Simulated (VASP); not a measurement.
# Fe (P6_3/mmc) in VASP: settings compared, part 3 of 3

VASP 6.6.1. Earlier steps stand in the parts before.

### 5 Optical spectrum, revPBE+U, collinear spin, ferromagnetic start

INCAR

```
PREC = Accurate
ENCUT = 520
EDIFF = 1E-6
ISMEAR = -5
SIGMA = 0.05
LREAL = False
LASPH = True
NELM = 150
ALGO = Normal
ISIF = 2
LWAVE = False
LCHARG = False
ISPIN = 2
MAGMOM = 3 3
LORBIT = 11
LMAXMIX = 4
LDAU = True
LDAUTYPE = 2
LDAUL = 2
LDAUU = 4.5
LDAUJ = 0
LDAUPRINT = 1
GGA = RE
LOPTICS = True
NBANDS = 56
NEDOS = 1000
CSHIFT = 0.1
```

Fe.cif

```cif
data_Fe
_cell_length_a 2.43415759
_cell_length_b 2.43415759
_cell_length_c 3.84193447
_cell_angle_alpha 90.00000000
_cell_angle_beta 90.00000000
_cell_angle_gamma 120.00000000
_space_group_name_H-M_alt 'P6_3/mmc'
_space_group_name_Hall '-P 6c 2c'
_space_group_IT_number 194
loop_
_space_group_symop_operation_xyz
'x,y,z'
'-x,-y,-z'
'x-y,x,z+1/2'
'-x+y,-x,-z+1/2'
'-y,x-y,z'
'y,-x+y,-z'
'-x,-y,z+1/2'
'x,y,-z+1/2'
'-x+y,-x,z'
'x-y,x,-z'
'y,-x+y,z+1/2'
'-y,x-y,-z+1/2'
'-y,-x,-z+1/2'
'y,x,z+1/2'
'-x,-x+y,-z'
'x,x-y,z'
'-x+y,y,-z+1/2'
'x-y,-y,z+1/2'
'y,x,-z'
'-y,-x,z'
'x,x-y,-z+1/2'
'-x,-x+y,z+1/2'
'x-y,-y,-z'
'-x+y,y,z'
loop_
_atom_site_label
_atom_site_type_symbol
_atom_site_symmetry_multiplicity
_atom_site_Wyckoff_symbol
_atom_site_fract_x
_atom_site_fract_y
_atom_site_fract_z
_atom_site_occupancy
Fe1 Fe 2 c 0.6666666667 0.3333333333 0.7500000000 1
```

KPOINTS

```
Automatic mesh
0
Gamma
  12 12 7
```

POSCAR

```
Fe
 1.0000000000000000
     2.4341575899999999    0.0000000000000000    0.0000000000000000
    -1.2170787949999995    2.1080423097547061    0.0000000000000000
     0.0000000000000000    0.0000000000000000    3.8419344700000000
 Fe 
   2
Cartesian
  1.2170787951217079  0.7026807698479672  2.8814508525000000
 -0.0000000001217076  1.4053615399067390  0.9604836175000000
```

Potentials or basis: VASP PAW PBE potentials, release 64 (Fe).

Launch:

```sh
$ ase convert -i cif -o vasp Fe.cif POSCAR
$ cat potpaw_PBE.64/Fe/POTCAR > POTCAR
$ mpirun -np 1 vasp_std > vasp.out
```

OUTCAR:

```text
PREC = Accurate
   ENCUT = 520
   EDIFF = 1E-6
   ISMEAR = -5
   LREAL = False
   LASPH = True
   NELM = 150
   ISIF = 2
   ISPIN = 2
   LORBIT = 11
   GGA = RE

 ion  position               nearest neighbor table
   1  0.667  0.333  0.750-   2 2.38   2 2.38   2 2.38   2 2.38   2 2.38   2 2.38
   2  0.333  0.667  0.250-   1 2.38   1 2.38   1 2.38   1 2.38   1 2.38   1 2.38

  LATTYP: Found a hexagonal cell.
 ALAT       =     2.4341575900
 C/A-ratio  =     1.5783425386

  Lattice vectors:

 A1 = (   2.4341575900,   0.0000000000,   0.0000000000)
 A2 = (  -1.2170787950,   2.1080423098,   0.0000000000)
 A3 = (   0.0000000000,   0.0000000000,   3.8419344700)

Analysis of symmetry for initial positions (statically):
=====================================================================
 Subroutine PRICEL returns:
 Original cell was already a primitive cell.

 Routine SETGRP: Setting up the symmetry group for a
 hexagonal supercell.

[... 283 lines left out ...]
      3       2.8790      1.00000
      4       2.8790      1.00000
      5       3.3365      1.00000
      6       3.3365      1.00000
[... 1097 lines left out ...]
     19      34.1728      0.00000
     20      35.8357      0.00000

 [... further k-points ...]

 [bands above 20 left out]

------------------------ aborting loop because EDIFF is reached ----------------------------------------

  FORCE on cell =-STRESS in cart. coord.  units (eV):
  Direction    XX          YY          ZZ          XY          YZ          ZX
  --------------------------------------------------------------------------------------
  -------------------------------------------------------------------------------------
  Total        7.4447932      7.4447932     13.3808151      0.0000000     -0.0000000      0.0000000
  in kB      605.0416228    605.0416228   1087.4647426      0.0000000     -0.0000000      0.0000000
  external PRESSURE =     765.8493294 kB  Pullay stress =       0.0000000 kB

 VOLUME and BASIS-vectors are now :
 -----------------------------------------------------------------------------
  energy-cutoff  :      520.00
  volume of cell :       19.71
      direct lattice vectors                 reciprocal lattice vectors
     2.434157590  0.000000000  0.000000000     0.410819745  0.237186890  0.000000000
    -1.217078795  2.108042310  0.000000000     0.000000000  0.474373781  0.000000000
     0.000000000  0.000000000  3.841934470     0.000000000  0.000000000  0.260285543

 POSITION                                       TOTAL-FORCE (eV/Angst)
 -----------------------------------------------------------------------------------
      1.21708      0.70268      2.88145        -0.000000      0.000000      0.000000
     -0.00000      1.40536      0.96048         0.000000      0.000000      0.000000
 -----------------------------------------------------------------------------------
    total drift:                                0.000000      0.000000     -0.000000

  FREE ENERGIE OF THE ION-ELECTRON SYSTEM (eV)
  ---------------------------------------------------
  free  energy   TOTEN  =        -7.8061102746 eV

  energy  without entropy=       -7.8061102746  energy(sigma->0) =       -7.80611027

 total charge

# of ion       s       p       d       tot
------------------------------------------
    1        0.573   0.663   6.441   7.676
    2        0.573   0.663   6.441   7.676
--------------------------------------------------
tot          1.145   1.325  12.881  15.352

 magnetization (x)

# of ion       s       p       d       tot
------------------------------------------
    1       -0.027  -0.080   2.948   2.841
    2       -0.027  -0.080   2.948   2.841
--------------------------------------------------
tot         -0.054  -0.161   5.896   5.681
```

stdout:

```text
POSCAR found type information on POSCAR Fe
 POSCAR found :  1 types and       2 ions
 scaLAPACK will be used
 -----------------------------------------------------------------------------
|                                                                             |
[... 39 lines left out ...]
|     means of the tetrahedron method is not supported for metallic           |
|     systems. VASP will skip the calculation of the optical properties.      |
|     Please rerun with ISMEAR > -4.                                          |
|                                                                             |
 -----------------------------------------------------------------------------
```

Wall time 3.6 min (1 thread of Intel Xeon Platinum 8259CL at 2.50GHz (Skylake/Cascade Lake), shared host); peak memory 0.23 GiB.

What came out:

```
Free energy                                           : -7.8061 eV
Pressure                                              : 76.6 GPa
Band gap on the k mesh                                : none (metal or under the smearing width)
Net moment                                            : 5.58 μB per cell
Site moments                                          : Fe +2.84 μB
Valence electrons inside the program's atomic spheres : Fe 7.68
```

Stress tensor (GPa, compression positive):
```
 60.50   0.00   0.00
  0.00  60.50   0.00
  0.00   0.00 108.75
```

Eigenvalues of the final occupation matrices:
| site | spin | trace | eigenvalues |
| --- | --- | --- | --- |
| site 1 d | 1 | 4.71 | 0.93 0.94 0.94 0.95 0.95 |
| site 1 d | 2 | 1.76 | 0.19 0.19 0.33 0.33 0.71 |
| site 2 d | 1 | 4.71 | 0.93 0.94 0.94 0.95 0.95 |
| site 2 d | 2 | 1.76 | 0.19 0.19 0.33 0.33 0.71 |

Caveat: the pressure on the cell as given is tens of GPa; the PAW data sets were made with another functional, which shifts forces and pressure a little; the U is typed as a test and isn't derived for this compound; tetrahedron occupations give inexact forces and stress in metals. The state reached can hang on the start; a lower one may exist.

### 6 Equation of state, LDA, collinear spin, ferromagnetic start, 9.16 Å³/atom (a relaxed cell with its volume scaled by 0.96)

INCAR

```
SYSTEM = Fe
PREC = Accurate
ENCUT = 520
EDIFF = 1E-6
ISMEAR = -1
SIGMA = 0.05
LREAL = .FALSE.
LASPH = .TRUE.
NELM = 150
ALGO = Normal
ISIF = 2
LWAVE = .FALSE.
LCHARG = .FALSE.
ISPIN = 2
MAGMOM = 3 3
LORBIT = 11
LMAXMIX = 4
```

KPOINTS

```
regular mesh
0
G
  10 10 6
  0 0 0
```

POSCAR

```
Fe                                      
1.0
    2.3779238501      0.0000000000      0.0000000000
   -1.1889619251      2.0593424624     -0.0000000000
   -0.0000000000     -0.0000000000      3.7414196961
  Fe            
     2
Direct
     0.6666666667000030    0.3333333332999970    0.7500000000000000
     0.3333333332999970    0.6666666667000030    0.2500000000000000
```

Potentials or basis: VASP PAW LDA potentials, release 64 (Fe).

Launch:

```sh
$ cat potpaw_LDA.64/Fe/POTCAR > POTCAR
$ mpirun -np 1 vasp_std > vasp.out
```

Run time: 23 s. Hardware: 1 thread of Intel Xeon Platinum 8259CL at 2.50GHz (Skylake/Cascade Lake), shared host; peak memory 0.13 GiB.

The run converged. Its results:

```yaml
Free_energy: -18.7856 eV
Pressure: 15.5 GPa
Band_gap_on_the_k_mesh: none (metal or under the smearing width)
Net_moment: 0.00 μB per cell
Valence_electrons_inside_the_program's_atomic_spheres: Fe 7.82
```

Caveat: the starting moments collapsed, and a magnetic state may lie lower.

### 7 Equation of state, LDA, collinear spin, ferromagnetic start, 9.35 Å³/atom (a relaxed cell with its volume scaled by 0.98)

INCAR is that of step 6.

KPOINTS is that of step 6.

POSCAR

```
Fe                                      
1.0
    2.3943238431      0.0000000000      0.0000000000
   -1.1971619216      2.0735452730     -0.0000000000
   -0.0000000000     -0.0000000000      3.7672234059
  Fe            
     2
Direct
     0.6666666667000030    0.3333333332999970    0.7500000000000000
     0.3333333332999970    0.6666666667000030    0.2500000000000000
```

Launch:

```sh
$ cat potpaw_LDA.64/Fe/POTCAR > POTCAR
$ mpirun -np 1 vasp_std > vasp.out
```

Run time: 24 s. Hardware: 1 thread of Intel Xeon Platinum 8259CL at 2.50GHz (Skylake/Cascade Lake), shared host; peak memory 0.13 GiB.

It converged, with:

```
Free energy                                           : -18.8127 eV
Pressure                                              : 7.3 GPa
Band gap on the k mesh                                : none (metal or under the smearing width)
Net moment                                            : 0.00 μB per cell
Valence electrons inside the program's atomic spheres : Fe 7.75
```

Caveat: the starting moments collapsed, and a magnetic state may lie lower.

### 8 Equation of state, LDA, collinear spin, ferromagnetic start, 9.54 Å³/atom

INCAR is that of step 7.

KPOINTS is that of step 7.

POSCAR

```
Fe                                      
1.0
    2.4105021977      0.0000000000      0.0000000000
   -1.2052510989      2.0875561391     -0.0000000000
   -0.0000000000     -0.0000000000      3.7926783903
  Fe            
     2
Direct
     0.6666666667000030    0.3333333332999970    0.7500000000000000
     0.3333333332999970    0.6666666667000030    0.2500000000000000
```

Launch:

```sh
$ cat potpaw_LDA.64/Fe/POTCAR > POTCAR
$ mpirun -np 1 vasp_std > vasp.out
```

Run time: 23 s. Hardware: 1 thread of Intel Xeon Platinum 8259CL at 2.50GHz (Skylake/Cascade Lake), shared host; peak memory 0.14 GiB.

It converged, with:

* Free energy: -18.8213 eV
* Pressure: 0.0 GPa
* Band gap on the k mesh: none (metal or under the smearing width)
* Net moment: 0.00 μB per cell
* Valence electrons inside the program's atomic spheres: Fe 7.70

Caveat: the starting moments collapsed, and a magnetic state may lie lower.

### 9 Equation of state, LDA, collinear spin, ferromagnetic start, 9.73 Å³/atom (a relaxed cell with its volume scaled by 1.02)

INCAR is that of step 8.

KPOINTS is that of step 8.

POSCAR

```
Fe                                      
1.0
    2.4264662536      0.0000000000      0.0000000000
   -1.2132331269      2.1013814171     -0.0000000000
   -0.0000000000     -0.0000000000      3.8177961977
  Fe            
     2
Direct
     0.6666666667000030    0.3333333332999970    0.7500000000000000
     0.3333333332999970    0.6666666667000030    0.2500000000000000
```

Potentials or basis: VASP PAW LDA potentials, release 64 (Fe).

Launch:

```sh
$ cat potpaw_LDA.64/Fe/POTCAR > POTCAR
$ mpirun -np 1 vasp_std > vasp.out
```

It took 23 s on 1 thread of Intel Xeon Platinum 8259CL at 2.50GHz (Skylake/Cascade Lake), shared host; peak memory 0.14 GiB.

Results (log left out):

```
Free energy                                           : -18.8132 eV
Pressure                                              : -6.6 GPa
Band gap on the k mesh                                : none (metal or under the smearing width)
Net moment                                            : 0.00 μB per cell
Valence electrons inside the program's atomic spheres : Fe 7.64
```

Caveat: the starting moments collapsed, and a magnetic state may lie lower.

### 10 Equation of state, LDA, collinear spin, ferromagnetic start, 9.92 Å³/atom (a relaxed cell with its volume scaled by 1.04)

INCAR is that of step 9.

KPOINTS is that of step 9.

POSCAR

```
Fe                                      
1.0
    2.4422229695      0.0000000000      0.0000000000
   -1.2211114848      2.1150271333     -0.0000000000
   -0.0000000000     -0.0000000000      3.8425877768
  Fe            
     2
Direct
     0.6666666667000030    0.3333333332999970    0.7500000000000000
     0.3333333332999970    0.6666666667000030    0.2500000000000000
```

Launch:

```sh
$ cat potpaw_LDA.64/Fe/POTCAR > POTCAR
$ mpirun -np 1 vasp_std > vasp.out
```

It took 26 s on 1 thread of Intel Xeon Platinum 8259CL at 2.50GHz (Skylake/Cascade Lake), shared host; peak memory 0.14 GiB.

It converged, with:

```yaml
Free_energy: -18.7904 eV
Pressure: -12.5 GPa
Band_gap_on_the_k_mesh: none (metal or under the smearing width)
Net_moment: 0.00 μB per cell
Valence_electrons_inside_the_program's_atomic_spheres: Fe 7.59
```

Caveat: the starting moments collapsed, and a magnetic state may lie lower.

### 11 Equation of state, LDA, collinear spin, ferromagnetic start

This run uses another cell than the first one, of 9.54 Å³/atom, 0.968 times its volume.

This step only gathers the single runs of the series.

What came out:

```
Equilibrium volume                        : 9.54 Å³/atom
Bulk modulus at fixed shape and positions : 348 GPa
Pressure derivative of the bulk modulus   : 4.7 (rough: it moves with the points fitted)
```

Energy against volume, from the lowest point:
| volume (Å³/atom) | energy (meV/atom) |
| --- | --- |
| 9.161 | 17.86 |
| 9.352 | 4.28 |
| 9.542 | 0.00 |
| 9.733 | 4.03 |
| 9.924 | 15.46 |

Caveat: the cell was scaled at fixed shape and fractional positions, which overstates the stiffness of a crystal with free parameters, most of all of layers and chains.

### 12 The runs side by side

```tsv
task	level	potentials or basis	spin	U	fixed moment (μB)	cell	k mesh	cutoff (eV)	smearing	LDAUTYPE	hund's J	ladder	other keys	gap on the mesh (eV)	pressure (GPa)	moment (μB)
single point	SCAN+D3+U	VASP PAW PBE potentials, release 64 (Fe)	collinear, antiferromagnetic start	Fe d U = 1 eV	-	volume scaled by 1.04	12 × 12 × 7	520	tetrahedron, uncorrected 0.005 eV	-	-	-	NELMIN = 8; ISMEAR = -4; SIGMA = 0.005	none	24.6	0.00
band structure	LDA+U	VASP PAW LDA potentials, release 54 (Fe)	collinear, antiferromagnetic start	Fe d U = 8 eV, J = 1.0 eV	0	P6_3/mmc, 9.86 Å³/atom	12 × 12 × 7	500	methfessel-paxton 0.1 eV	2	1	-	-	-	-	0.00
hyperfine couplings	PBE+D4+U	VASP PAW PBE potentials, release 64 (Fe)	collinear, ferrimagnetic start	Fe d U = 6 eV, J = 1.0 eV	-	P6_3/mmc, 9.86 Å³/atom	12 × 12 × 7	520	methfessel-paxton 0.2 eV	2	1	-	-	none	62.3	0.00
optical spectrum	revPBE+U	VASP PAW PBE potentials, release 64 (Fe)	collinear, ferromagnetic start	Fe d U = 4.5 eV	-	P6_3/mmc, 9.86 Å³/atom	12 × 12 × 7	520	tetrahedron	-	-	-	-	none	76.6	5.58
equation of state	LDA	VASP PAW LDA potentials, release 64 (Fe)	collinear, ferromagnetic start	-	-	P6_3/mmc, 9.54 Å³/atom	10 × 10 × 6	520	fermi-dirac 0.05 eV	-	-	gaps	-	-	-	-
```

Caveats: the U is typed as a test and isn't derived for this compound (some runs); the PAW data sets were made with another functional, which shifts forces and pressure a little (some runs); pairwise dispersion overbinds metals, which lowers pressure and volume (some runs); the pressure on the cell as given is tens of GPa (some runs); the total moment is fixed, so each spin has its own Fermi level (some runs); tetrahedron occupations give inexact forces and stress in metals (some runs); the cell was scaled at fixed shape and fractional positions, which overstates the stiffness of a crystal with free parameters, most of all of layers and chains (some runs).

Absolute energies hang on the potentials; compare differences alone.
